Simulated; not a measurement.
**Bi2Pd: strain energy, fitted**

Bi2Pd, I4/mmm, a = 3.360 Å, c = 12.800 Å. The structure is a COD entry; whether it is the stable form wasn't checked. The program: PBEsol, PAW, 420 eV, Γ-centred 10×10×4 mesh on 6 atoms, Gaussian smearing 0.10 eV; no spin polarisation. Series: shear of c along a, cell held, atoms relaxed; x is the strain in per cent (engineering shear). y is the free energy over the unstrained cell, V0 = 24.083 Å³/atom. Symmetry makes y even in x.

| x (%) | y (meV/atom) |
| --- | --- |
| 0.0 | 0.00 |
| 1.5 | 0.33 |
| 3.0 | 1.28 |
| 4.5 | 2.76 |
| 6.0 | 4.59 |
| 9.0 | ? |

Task: Fit y = c2 x² + c4 x⁴ to the other rows, turn c2 into a modulus, and predict the missing energy.

Result: Least squares on the rows shown. y = 0.1474 x² − 0.0005537 x⁴. In eV per unit strain² c2 is 1.474; this is the shear stiffness (E = ½ C V0 γ²): 2 × 1.474 × 160.2 / (24.083) = 19.6 GPa. At x = 9.0 the fit asked for gives 8.31 meV/atom. The run gave 9.26 meV/atom, so the fit is 0.95 meV/atom too low, 10 % of the span of the series, against an rms of 0.002 meV/atom on the fitted rows. The row lies outside the fitted range. With a term in x⁶ added, a fit to the same known rows predicts 8.13 meV/atom, no real gain.

Spin–orbit coupling is left out, which can shift energies with elements as heavy as these.

Wall time of the runs with 6 atoms in the input, where recorded: PBEsol single point, 23 s on one thread of Arm Neoverse V1; PBEsol relaxation (5 runs), 2.9 to 4.2 min each on one thread of Arm Neoverse V2. The times give a sense of scale, and aren't a controlled comparison. The hosts were shared, so the times are rough. The program was a development build.
